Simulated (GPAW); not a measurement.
# Ge (P6_3/mmc) in GPAW: settings compared, part 2 of 2

GPAW 26.7.0. The steps go on from the part before.

**3. Relaxation of cell and atoms, PBEsol, target pressure 30 GPa, at which the enthalpy is minimised**

The input, run.py:

```python
from ase import Atoms
from ase.filters import FrechetCellFilter
from ase.io import write
from ase.optimize import BFGS
from ase.units import GPa
from gpaw import GPAW, PW, setup_paths

setup_paths.insert(0, '.')

atoms = Atoms(['Ge', 'Ge', 'Ge', 'Ge'],
              cell=[[3.9975858431, 0.0, 0.0],
                    [-1.9987929216, 3.462010894, 0.0],
                    [0.0, 0.0, 6.59937795]],
              scaled_positions=[[0.3333333333, 0.6666666667, 0.93709875],
                                [0.6666666667, 0.3333333333, 0.43709875],
                                [0.3333333333, 0.6666666667, 0.56290125],
                                [0.6666666667, 0.3333333333, 0.06290125]],
              pbc=True)

calc = GPAW(mode=PW(600),
            xc='PBEsol',
            kpts={'size': (7, 7, 4), 'gamma': True},
            occupations={'name': 'fermi-dirac', 'width': 0.05},
            nbands=18,
            convergence={'density': 1e-05, 'forces': 0.0001},
            maxiter=150,
            txt='gpaw.txt')
atoms.calc = calc
opt = BFGS(FrechetCellFilter(atoms, scalar_pressure=30 * GPa), trajectory='relax.traj', logfile='-')
done = opt.run(fmax=0.02, steps=60)
calc.write('gs.gpw')
write('result.traj', atoms)
print('Converged:', done)
print('Cell:', atoms.cell.cellpar().round(4))
print('Volume:', round(atoms.get_volume(), 4))
print(atoms.get_scaled_positions().round(5))
```

Potentials or basis: PAW data sets generated in the run's folder for this functional, pw.

Command:

```bash
gpaw-setup -f PBEsol Ge
OMP_NUM_THREADS=1 python run.py
```

Hardware: 1 thread of Arm Neoverse V2, shared host.

The run converged. Its results:

```yaml
Free_energy: -18.1386 eV
Relaxed_volume: 17.93 Å³/atom
Relaxed_cell: a = 3.682 Å, b = 3.682 Å, c = 6.108 Å, α = 90.00°, β = 90.00°, γ = 120.00°
Space_group_after_relaxing_to_0.05_Å: P6_3/mmc (No. 194)
Energy_change_on_relaxing_the_enthalpy_is_what_falls: +371.9 meV/atom
Ionic_steps: 9
Pressure_after_relaxing: 30.0 GPa
Largest_force_after_relaxing: 0.006 eV/Å
Band_gap_on_the_k_mesh: none (metal or under the smearing width)
```

Forces in eV/Å, atoms in the order of the input:
```
Ge   0.000  0.000  0.006
Ge   0.000  0.000  0.006
Ge   0.000  0.000 -0.006
Ge   0.000  0.000 -0.006
```

Step by step:
| step | energy change (eV) | largest force (eV/Å) | pressure (GPa) | volume (Å³) |
| --- | --- | --- | --- | --- |
| 1 | 0.0000 | 0.0057 | 0.27 | 91.33 |
| 2 | 0.0493 | 0.0138 | 3.76 | 87.28 |
| 3 | 0.9217 | 0.0590 | 21.63 | 75.25 |
| 4 | 1.6015 | 0.0473 | 31.64 | 71.13 |
| 5 | 1.4813 | 0.0333 | 29.94 | 71.76 |
| 6 | 1.4837 | 0.0247 | 29.97 | 71.74 |
| 7 | 1.4916 | 0.0333 | 30.07 | 71.70 |
| 8 | 1.4905 | 0.0286 | 30.05 | 71.70 |
| 9 | 1.4877 | 0.0058 | 30.01 | 71.72 |

Final structure:
```yaml
crystal:
  lattice:
    - [3.68199, 0.00000, 0.00000]
    - [-1.84100, 3.18870, 0.00000]
    - [0.00000, 0.00000, 6.10843]
  atoms:
    - { symbol: Ge, position: [0.33333, 0.66667, 0.93594] }
    - { symbol: Ge, position: [0.66667, 0.33333, 0.43594] }
    - { symbol: Ge, position: [0.33333, 0.66667, 0.56406] }
    - { symbol: Ge, position: [0.66667, 0.33333, 0.06406] }
```

Levels at points of the mesh, in eV from the Fermi level:
```
           k point  band 4  band 5  band 6  band 7  band 8  band 9  band 10  band 11  band 12  band 13
(0.00, 0.00, 0.00)   -2.04   -2.04   -0.46    0.11    0.11    0.55     2.00     2.04     2.04     3.17
(0.00, 0.00, 0.50)   -5.62   -1.23   -1.23   -1.23   -1.23    1.44     1.44     3.38     3.38     3.38
```

Caveat: the real-space grid changes only in steps as the cell moves; the volume moved by over 15 % at a fixed basis, so the end points are rough.

**4. Single point, PBE**

The input, run.py:

```python
from ase import Atoms
from ase.dft.bandgap import bandgap
from ase.io import write
from ase.units import GPa
from gpaw import GPAW, PW

atoms = Atoms(['Ge', 'Ge', 'Ge', 'Ge'],
              cell=[[3.9975858431, 0.0, 0.0],
                    [-1.9987929216, 3.462010894, 0.0],
                    [0.0, 0.0, 6.59937795]],
              scaled_positions=[[0.3333333333, 0.6666666667, 0.93709875],
                                [0.6666666667, 0.3333333333, 0.43709875],
                                [0.3333333333, 0.6666666667, 0.56290125],
                                [0.6666666667, 0.3333333333, 0.06290125]],
              pbc=True)

calc = GPAW(mode=PW(400),
            xc='PBE',
            kpts={'size': (6, 6, 4), 'gamma': True},
            occupations={'name': 'fermi-dirac', 'width': 0.05},
            nbands=18,
            maxiter=120,
            txt='gpaw.txt')
atoms.calc = calc
energy = atoms.get_potential_energy()
forces = atoms.get_forces()
stress = atoms.get_stress()
calc.write('gs.gpw')
write('result.traj', atoms)
print(f'Energy: {energy:.6f} eV')
print('Forces (eV/A):')
print(forces.round(4))
print('Stress (GPa):', (stress / GPa).round(3))
print('Fermi level:', round(calc.get_fermi_level(), 4), 'eV')
print(f'Gap: {bandgap(calc)[0]:.4f} eV, direct: {bandgap(calc, direct=True)[0]:.4f} eV')
```

Potentials or basis: GPAW PAW data sets (gpaw-data 1.2.1), pw.

Command:

```bash
OMP_NUM_THREADS=1 python run.py
```

gpaw.txt:

```text
__  _  _
 | _ |_)|_||  |
 |__||  | ||/\| - 26.7.0

Input parameters:
  mode=PW(ecut=400.0),
  kpts=MonkhorstPack(size=(6, 6, 4), gamma=True),
  maxiter=120,
  nbands=18,
  occupations=Occupations(name='fermi-dirac', width=0.05),
  xc=XC(name='PBE')

Diagonalizing LCAO Hamiltonian
Converting LCAO to pw mode

        Ge

        Ge
            Ge

            Ge

Atoms  # Å, Bohr magnetons
|   | symbol |         x |        y |        z |    initial magnetic moments |
|---|--------|-----------|----------|----------|-----------------------------|
| 0 |     Ge | -0.000000 | 2.308007 | 6.184269 | ( 0.0000,  0.0000,  0.0000) |
| 1 |     Ge |  1.998793 | 1.154004 | 2.884580 | ( 0.0000,  0.0000,  0.0000) |
| 2 |     Ge | -0.000000 | 2.308007 | 3.714798 | ( 0.0000,  0.0000,  0.0000) |
| 3 |     Ge |  1.998793 | 1.154004 | 0.415109 | ( 0.0000,  0.0000,  0.0000) |

Unit cell  # Å
[... 146 lines left out ...]
  Coulomb:         -44.713231
  Zero:              0.012400
  External:          0.000000
  Xc:              -23.298384
  Entropy:          -0.002085
  Spinorbit:         0.000000
  ----------------------------
  Free energy:     -17.911627
  Extrapolated:    -17.910584

dipole moment: (0.000248, 0.000430, 0.000819)  # |e|*Ang

Fermi level: 5.990
Eigenvalues  # (at kpt = [0.000, 0.000, 0.000])
| band index |      eig [eV] | occ [0-2] |
|------------|---------------|-----------|
|          0 |        -6.815 |     2.000 |
|          1 |        -4.793 |     2.000 |
|          2 |        -1.656 |     2.000 |
|          3 |         4.462 |     2.000 |
|          4 |         4.462 |     2.000 |
|          5 |         5.784 |     1.968 |
|          6 |         5.882 |     1.796 |
|          7 |         5.994 |     0.964 |
|          8 |         6.064 |     0.373 |
|          9 |         6.064 |     0.373 |
|         10 |         8.211 |     0.000 |
|         11 |         8.211 |     0.000 |
|         12 |         8.702 |     0.000 |
|         13 |        10.503 |     0.000 |
|         14 |        10.503 |     0.000 |
|        ... |               |           |
|         17 |        13.270 |     0.000 |

No gap
No difference between direct/indirect transitions

Forces  # eV/Ang
|        x |        y |        z |
|----------|----------|----------|
| -0.00000 | -0.00000 | -0.01410 |  # Ge   0
|  0.00000 |  0.00000 | -0.01407 |  # Ge   1
| -0.00000 | -0.00000 |  0.01407 |  # Ge   2
| -0.00000 |  0.00000 |  0.01410 |  # Ge   3

Stress tensor  # eV/Ang^3
|         x |         y |         z |
|-----------|-----------|-----------|
| -0.021589 | -0.000000 |  0.000000 |
| -0.000000 | -0.021589 | -0.000000 |
|  0.000000 | -0.000000 | -0.017471 |

# Writing to gs.gpw (mode='')
```

Hardware: 1 thread of AMD EPYC 7B13 (Zen 3), shared host.

These settings aren't checked as converged: the numbers below hold their error.

Results:

| Item | Value |
| --- | --- |
| Free energy | -17.9116 eV |
| Pressure | 3.2 GPa |
| Largest force | 0.014 eV/Å |
| Band gap on the k mesh | none (metal or under the smearing width) |

Caveat: the cutoff is short for stress and forces, so pressures can be off by a GPa or more.
